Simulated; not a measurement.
A plane-wave DFT run (scalar-relativistic PAW potentials unless the input names others): input and command.

```yaml
crystal:
  lattice:
    - [2.44344029, 0.0, 0.0]
    - [-1.22172015, 2.03143811, 0.0]
    - [0.0, 0.0, 7.95591967]
  atoms:
    - { symbol: In, position: [0.0, 0.0, 0.7495174837] }
    - { symbol: In, position: [0.3333333333, 0.6666666667, 0.0087651551] }
    - { symbol: In, position: [0.3333333333, 0.6666666667, 0.4900967173] }
    - { symbol: Ga, position: [0.0, 0.0, 0.2465973436] }
    - { symbol: "N", position: [0.0, 0.0, 0.0748322874] }
    - { symbol: "N", position: [0.0, 0.0, 0.5577675029] }
    - { symbol: "N", position: [0.3333333333, 0.6666666667, 0.2962545618] }
    - { symbol: "N", position: [0.3333333333, 0.6666666667, 0.8169669482] }
basis:
  ecutwfc: 420
kpoints:
  mp_grid: { grid: [12, 12, 4] }
hamiltonian:
  xc: pbe
scf:
  occupations: { method: gaussian, width: 0.15 }
  max_iter: 75
output:
  forces: true
  eigenvalues: true
  stress: true
```

```bash
dft run input.yaml --threads 2 --pin off --max-ram 5120MiB --backend cpu --events-out ev --progress --plain --runs-dir out
```

Abridged log:
```
Basis set: ecut = 420 eV, 733 PW (Γ), exchange–correlation on 36×32×108 points (8 copies of the dense FFT grid, shifted against one another)
Bands: 44, of which v1, the nominal top of the filled ones, is band 36 counted from 1 (35 counted from 0)
Symmetry: 2 space group operations
k-points: 164 of 576 (time reversal used)
SCF iter   1: F=—  HF=-21960.074034 eV  |F-HF|=—  |Δ(HF+E_count)|=         —  Δρ=7.68e-2  dr2=2.34e0  ethr=1.77e-3  ⟨swp⟩=16.0  Hψ=61040  notcnv=0  defer=47
SCF iter   2: F=—  HF=-21959.663465 eV  |F-HF|=—  |Δ(HF+E_count)|=   4.11e-1  Δρ=4.03e-2  dr2=9.29e-1  ethr=1.77e-3  ⟨swp⟩=4.0  Hψ=16815  notcnv=0  defer=326
SCF iter   3: F=—  HF=-21959.521420 eV  |F-HF|=—  |Δ(HF+E_count)|=   1.42e-1  Δρ=1.25e-2  dr2=2.19e-1  ethr=1.29e-3  ⟨swp⟩=4.0  Hψ=15825  notcnv=0  defer=326
SCF iter   4: F=—  HF=-21959.489990 eV  |F-HF|=—  |Δ(HF+E_count)|=   3.14e-2  Δρ=6.92e-3  dr2=8.10e-2  ethr=3.04e-4  ⟨swp⟩=3.4  Hψ=17141  notcnv=0  defer=328
SCF iter   5: F=—  HF=-21959.474054 eV  |F-HF|=—  |Δ(HF+E_count)|=   1.59e-2  Δρ=3.66e-3  dr2=2.62e-2  ethr=1.12e-4  ⟨swp⟩=2.4  Hψ=13445  notcnv=0  defer=315
SCF iter   6: F=—  HF=-21959.468783 eV  |F-HF|=—  |Δ(HF+E_count)|=   5.27e-3  Δρ=1.45e-3  dr2=2.17e-3  ethr=3.64e-5  ⟨swp⟩=3.4  Hψ=12329  notcnv=0  defer=161
automatic band count: iteration 6 solves 43 bands in place of 44: the levels show a gap, and the empty bands left out lie too high to hold charge; the band table lists the bands solved (type scf.n_extra_bands for more)
SCF iter   7: F=—  HF=-21959.468444 eV  |F-HF|=—  |Δ(HF+E_count)|=   3.39e-4  Δρ=4.60e-4  dr2=1.63e-4  ethr=3.02e-6  ⟨swp⟩=8.3  Hψ=24217  notcnv=0  defer=314
automatic band count: iteration 7 solves 44 bands in place of 43: the levels no longer show a gap clear of their residuals, so the SCF keeps every band
SCF iter   8: F=—  HF=-21959.468396 eV  |F-HF|=—  |Δ(HF+E_count)|=   4.82e-5  Δρ=1.70e-4  dr2=3.96e-5  ethr=2.27e-7  ⟨swp⟩=3.1  Hψ=16470  notcnv=0  defer=314
SCF iter   9: F=—  HF=-21959.466730 eV  |F-HF|=—  |Δ(HF+E_count)|=   1.67e-3  Δρ=7.38e-5  dr2=6.37e-6  ethr=5.50e-8  ⟨swp⟩=3.1  Hψ=14322  notcnv=0  defer=314
SCF iter  10: F=—  HF=-21959.466728 eV  |F-HF|=—  |Δ(HF+E_count)|=   1.28e-6  Δρ=2.69e-5  dr2=1.32e-6  ethr=8.84e-9  ⟨swp⟩=3.3  Hψ=16272  notcnv=0  defer=314
SCF iter  11: F=—  HF=-21959.466728 eV  |F-HF|=—  |Δ(HF+E_count)|=   2.16e-7  Δρ=1.22e-5  dr2=4.31e-7  ethr=1.84e-9  ⟨swp⟩=2.7  Hψ=11433  notcnv=0  defer=314
SCF iter  12: F=-21959.466728 eV  HF=-21959.466728 eV  |F-HF|=6.33e-8  |Δ(HF+E_count)|=   6.91e-8  Δρ=5.99e-6  dr2=6.73e-8  ethr=1.39e-10  ⟨swp⟩=19.7  Hψ=64289  notcnv=0
SCF 1 converged in 12 iterations: F = -21959.466728 eV  dr2 = 6.73e-8
SCF converged after 12 iterations
Free energy (F): -21959.466728 eV
Harris-Foulkes:  -21959.466728 eV  (|F-HF|=6.33e-8)
Internal energy: -21959.463782 eV  (E = F + TS)
E sigma→0 (E₀):  -21959.465255 eV
Entropy (-TS):   -0.002946 eV (-0.368 meV/atom)
Fermi energy:    40.565097 eV
--- Forces (eV/Å), atoms counted from 1 ---
  atom   1  In     0.00000001    -7.68378361   -10.89311525
  atom   2  In    -0.00000001     7.95422880   -12.02530737
  atom   3  In    -0.00000001     7.86828001   -13.65929787
  atom   4  Ga     0.00000001    -6.02538267    13.55522559
  atom   5  N      0.00000001    -7.73672187     7.17047312
  atom   6  N      0.00000001    -7.59433235    11.15764399
  atom   7  N     -0.00000001     5.78779305    -6.14966539
  atom   8  N     -0.00000001     7.42990769    10.84407017
--- Stress (GPa, compression-positive) ---
     1568.739739       0.000000       0.000000
        0.000000    1669.330094      -6.875776
        0.000000      -6.875774    1568.590057
  P = ⅓ Tr σ = 1602.2200 GPa (16022.200 kbar)
```

Task: The run was meant for a cell not far from equilibrium. What is wrong with this input?

Result: The fault is a lattice far too small (lattice vectors times 0.700). Setting it back cures it. The run converged all the same, with an energy at zero smearing 19.1 eV/atom above the reference's, pressure 1602.22 GPa, largest force 15.763 eV/Å, no gap on the mesh, so convergence alone doesn't show that an input is right. A reference run of the cell with lattice vectors 3.4906 0.0000 0.0000; -1.7453 2.9021 0.0000; 0.0000 0.0000 11.3656 Å and the atoms in their places converged with pressure 6.05 GPa, largest force 0.645 eV/Å, no gap on the mesh.

The run took 29 s on 2 threads of Intel(R) Xeon(R) Platinum 8259CL CPU @ 2.50GHz (Skylake/Cascade Lake) (shared host), peak memory 0.55 GiB.